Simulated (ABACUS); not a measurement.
# CeTe (Fm-3m) in ABACUS: further runs

The runs below take CeTe through single point, with PBE.

All numbers are computed with ABACUS 3.10.1; they aren't measurements. Logs are shortened: lines on timing, memory, paths and dates and some standing lists are left out, and cuts for length are marked.

### Step 1. The structure

Symmetry: Fm-3m, No. 225, cubic system. Conventional cell: a = 6.346 Å, b = 6.346 Å, c = 6.346 Å, α = 90.00°, β = 90.00°, γ = 90.00°. Ce (site symmetry m-3m) has 6 Te at 3.17 Å as nearest neighbours. Te (site symmetry m-3m) has 6 Ce at 3.17 Å as nearest neighbours.

### Step 2. Single point, PBE, collinear spin, ferromagnetic start

File INPUT:

```
INPUT_PARAMETERS
suffix              CeTe
calculation         scf
basis_type          pw
pseudo_dir          ./
symmetry            1
dft_functional      pbe
ecutwfc             83
pseudo_rcut         10
nspin               2
nbands              18
ks_solver           dav
smearing_method     fd
smearing_sigma      0.00367493
scf_thr             1e-08
scf_nmax            100
mixing_type         broyden
mixing_beta         0.4
cal_force           1
cal_stress          1
kpar                4
```

File STRU:

```
ATOMIC_SPECIES
Ce 140.1160 Ce.upf
Te 127.6000 Te.upf

LATTICE_CONSTANT
1.8897261246

LATTICE_VECTORS
0.0000000000 3.1730000000 3.1730000000
3.1730000000 0.0000000000 3.1730000000
3.1730000000 3.1730000000 0.0000000000

ATOMIC_POSITIONS
Direct

Ce
0.0
1
0.0000000000 0.0000000000 0.0000000000 1 1 1 mag 0

Te
0.0
1
0.5000000000 0.5000000000 0.5000000000 1 1 1 mag 0
```

File KPT:

```
K_POINTS
0
Gamma
7 7 7 0 0 0
```

Potentials or basis: PseudoDojo NC SR 0.4.1 PBE standard, lanthanides 3+ (f in core), plane waves.

Run with:

```sh
$ OMP_NUM_THREADS=1 mpirun -np 4 abacus > log
```

running log:

```text
ABACUS v3.10.1

               Atomic-orbital Based Ab-initio Computation at UStc

 ------------------------------------------------------------------------------------

 READING GENERAL INFORMATION
                           global_out_dir = OUT.CeTe/
                           global_in_card = INPUT
                               pseudo_dir = ./
                              orbital_dir =
                                    DSIZE = 4
                                    GSIZE = 1

 READING UNITCELL INFORMATION
                                    ntype = 2
                  lattice constant (Bohr) = 1.88973
              lattice constant (Angstrom) = 1

 READING ATOM TYPE 1
                               atom label = Ce
                      L=0, number of zeta = 1
                      L=1, number of zeta = 1
                      L=2, number of zeta = 1
             number of atom for this type = 1
               magnetization of element 1 = 0

 READING ATOM TYPE 2
                               atom label = Te
                      L=0, number of zeta = 1
                      L=1, number of zeta = 1
                      L=2, number of zeta = 1
             number of atom for this type = 1
               magnetization of element 2 = 0
          Autoset magnetism for this atom = 1
          Autoset magnetism for this atom = 1

                        TOTAL ATOM NUMBER = 2
DIRECT COORDINATES
    atom                   x                   y                   z     mag                  vx                  vy                  vz
taud_Ce1            0.0000000000        0.0000000000        0.0000000000  1.0000        0.0000000000        0.0000000000        0.0000000000
taud_Te1            0.5000000000        0.5000000000        0.5000000000  1.0000        0.0000000000        0.0000000000        0.0000000000

                          Volume (Bohr^3) = 431.158
                             Volume (A^3) = 63.891

 Lattice vectors: (Cartesian coordinate: in unit of a_0)
                   +0              +3.173              +3.173
               +3.173                  +0              +3.173
               +3.173              +3.173                  +0
 Reciprocal vectors: (Cartesian coordinate: in unit of 2 pi/a_0)
             -0.15758            +0.15758            +0.15758
             +0.15758            -0.15758            +0.15758
             +0.15758            +0.15758            -0.15758
 The esolver type has been set to : ksdft_pw

                PAO radial cut off (Bohr) = 10

 Read in pseudopotential file is Ce.upf
                     pseudopotential type = NC
          exchange-correlation functional = PBE
                 nonlocal core correction = 1
                        valence electrons = 11
                                     lmax = 3
                           number of zeta = 4
                     number of projectors = 7
                           L of projector = 0
                           L of projector = 0
                           L of projector = 1
[... 198 lines left out ...]

 -------------------------------------------
 SELF-CONSISTENT
 -------------------------------------------
                                 init_chg = atomic

 PW ALGORITHM --------------- ION=   1  ELEC=   1--------------------------------

 Notice: Threshold on eigenvalues was too large.
 hsover_error=0.27 > DRHO=0.024635
 Origin diag ethr = 0.01
 New diag ethr = 9.12407e-05
          total magnetism (Bohr mag/cell) = 0.219848
       absolute magnetism (Bohr mag/cell) = 0.219987
                        nelec for spin up = 13.6099
                      nelec for spin down = 13.3901

 Density error is 0.0245055534728
                          Error Threshold = 9.12406613221e-05
----------------------------------------------------------
     Energy           Rydberg                 eV
----------------------------------------------------------
 E_KohnSham     -281.3899570462      -3828.5067758033
 E_Harris       -281.2358488214      -3826.4100258379
 E_Fermi        0.9048248980         12.3107743055
----------------------------------------------------------
[... 119 lines left out ...]
 Density error is 9.79170915997e-09
                          Error Threshold = 1.24136907165e-10
----------------------------------------------------------
     Energy           Rydberg                 eV
----------------------------------------------------------
 E_KohnSham     -281.3976658885      -3828.6116599835
 E_KS(sigma->0) -281.3973194853      -3828.6069469260
 E_Harris       -281.3978458487      -3828.6141084676
 E_band         -20.2616127348       -275.6733838628
 E_one_elec     -101.7516045220      -1384.4016021420
 E_Hartree      62.1357255673        845.3999170798
 E_xc           -65.6600631650       -893.3509900846
 E_Ewald        -176.1210309623      -2396.2495587217
 E_entropy(-TS) -0.0006928064        -0.0094261150
 E_descf        0.0000000000         0.0000000000
 E_exx          0.0000000000         0.0000000000
 E_Fermi        0.9070976078         12.3416961088
----------------------------------------------------------

 charge density convergence is achieved
 final etot is -3828.61166 eV
 EFERMI = 12.341696109 eV

 STATE ENERGY(eV) AND OCCUPATIONS    NSPIN == 2
SPIN UP :
 1/5 kpoint (Cartesian) = 0.0000 0.0000 0.0000 (5577 pws)
       1       -25.3750     0.00291545
       2       -25.3750     0.00291545
       3       -25.3484     0.00291545
       4       -25.3484     0.00291545
       5       -25.3484     0.00291545
       6       -23.4484     0.00291545
[... 78 lines left out ...]
       5       -25.3481      0.0174927
       6       -23.4433      0.0174927
[... 10 lines left out ...]
      17        12.9238    1.53779e-07
      18        13.5022    1.45550e-12

SPIN DOWN :
 1/5 kpoint (Cartesian) = 0.0000 0.0000 0.0000 (5577 pws)
       1       -25.3750     0.00291545
       2       -25.3750     0.00291545
       3       -25.3484     0.00291545
       4       -25.3484     0.00291545
       5       -25.3484     0.00291545
       6       -23.4482     0.00291545
[... 10 lines left out ...]
      17        12.6316    8.81383e-06
      18        13.8236    3.92072e-16

[... levels at 4 further k points ...]

------------------------------------------------------------------------------------------
 TOTAL-FORCE (eV/Angstrom)
------------------------------------------------------------------------------------------
                       Ce1         0.0000000000         0.0000000000         0.0000000000
                       Te1         0.0000000000         0.0000000000         0.0000000000
------------------------------------------------------------------------------------------

----------------------------------------------------------------
 TOTAL-STRESS (KBAR)
----------------------------------------------------------------
        35.5696288843        -0.0000000000         0.0000000000
         0.0000000000        35.5696288843        -0.0000000000
         0.0000000000        -0.0000000000        35.5696288843
----------------------------------------------------------------
 TOTAL-PRESSURE: 35.569629 KBAR

 --------------------------------------------
 !FINAL_ETOT_IS -3828.6116599834776935 eV
 --------------------------------------------
```

It took 13 s on 4 MPI ranks of AMD EPYC 9R14 (Zen 4), shared host; peak memory 0.6 GiB.

Results:

```yaml
Free_energy: -3828.6117 eV
Band_gap_on_the_k_mesh: none (metal or under the smearing width)
Net_moment: 0.00 μB per cell
Absolute_moment: 0.00 μB per cell
```

Caveat: the magnetic or orbital state may not be the lowest; all typed moments are zero, and the program then starts from 1 μB on every atom; spin-orbit coupling is left out, which moves the levels of the heavy elements; the 4f electrons are frozen in the core as for a trivalent ion, so they carry no moment and show no levels.

### Step 3. Single point, PBE, collinear spin, ferromagnetic start (atoms moved at random, drawn with an rms of 0.05 Å)

INPUT, as its differences from that of step 2:

```diff
@@ -20,2 +20,4 @@
 cal_stress          1
-kpar                4
+out_chg             1
+out_pot             2
+out_elf             1
```

STRU, as its differences from that of step 2:

```diff
@@ -18,3 +18,3 @@
 1
-0.0000000000 0.0000000000 0.0000000000 1 1 1 mag 0
+-0.0178990000 0.0022170000 0.0008550000 1 1 1 mag 0
 
@@ -23,2 +23,2 @@
 1
-0.5000000000 0.5000000000 0.5000000000 1 1 1 mag 0
+0.5073180000 0.4854180000 0.4971470000 1 1 1 mag 0
```

KPT is that of step 2.

Potentials or basis: PseudoDojo NC SR 0.4.1 PBE standard, lanthanides 3+ (f in core), plane waves.

Run with:

```sh
$ OMP_NUM_THREADS=1 mpirun -np 4 abacus > log
```

It took 2.2 min on 4 MPI ranks of AMD EPYC 9R14 (Zen 4), shared host; peak memory 0.92 GiB.

It converged, with:

- Free energy: -3828.5942 eV
- Largest force: 0.613 eV/Å
- Band gap on the k mesh: none (metal or under the smearing width)
- Net moment: 0.00 μB per cell
- Absolute moment: 0.00 μB per cell

Forces in eV/Å, atoms in the order of the input:
```
Ce  -0.407  0.428  0.164
Te   0.407 -0.428 -0.164
```

Caveat: the magnetic or orbital state may not be the lowest; all typed moments are zero, and the program then starts from 1 μB on every atom; there are fewer bands than atomic start orbitals, so a level may be missed at k points of high symmetry; spin-orbit coupling is left out, which moves the levels of the heavy elements; the 4f electrons are frozen in the core as for a trivalent ion, so they carry no moment and show no levels. The state reached can hang on the start; a lower one may exist.
